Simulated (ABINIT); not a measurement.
The system is TaC.

```xyz
2
Lattice="0.0000 2.2230 2.2230 2.2230 0.0000 2.2230 2.2230 2.2230 0.0000" Properties=species:S:1:pos:R:3 pbc="T T T"
Ta    0.0000    0.0000    0.0000
C     2.2230    2.2230    2.2230
```

Base run:

```yaml
Program: ABINIT 10.8.3 (patched build)
Functional: BP86
Potentials_or_basis: JTH PAW PBE v2.0
Cutoff: 544 eV
k_mesh: 10 × 10 × 10
Occupations: fermi-dirac, width 0.05 eV
Spin: no spin polarisation
```

Its results: band gap on the k mesh none (metal or under the smearing width); pressure 7.9 GPa.

Question: The run is repeated on the same cell with these changes: functional from BP86 to revPBE. What comes out?

Answer: Band gap on the k mesh none (metal or under the smearing width); pressure 9.6 GPa.

Caveats: the PAW data sets were made with another functional, which shifts forces and pressure a little; spin-orbit coupling is left out, which moves the levels of the heavy elements.

Wall times with 2 atoms in the input: BP86 band structure, 39 s; revPBE band structure, 42 s. They ran on one thread of Arm Neoverse V1. Launch command: `abinit run.abi > log 2>&1`. The times give a sense of scale, and aren't a controlled comparison. The hosts were shared with other jobs.
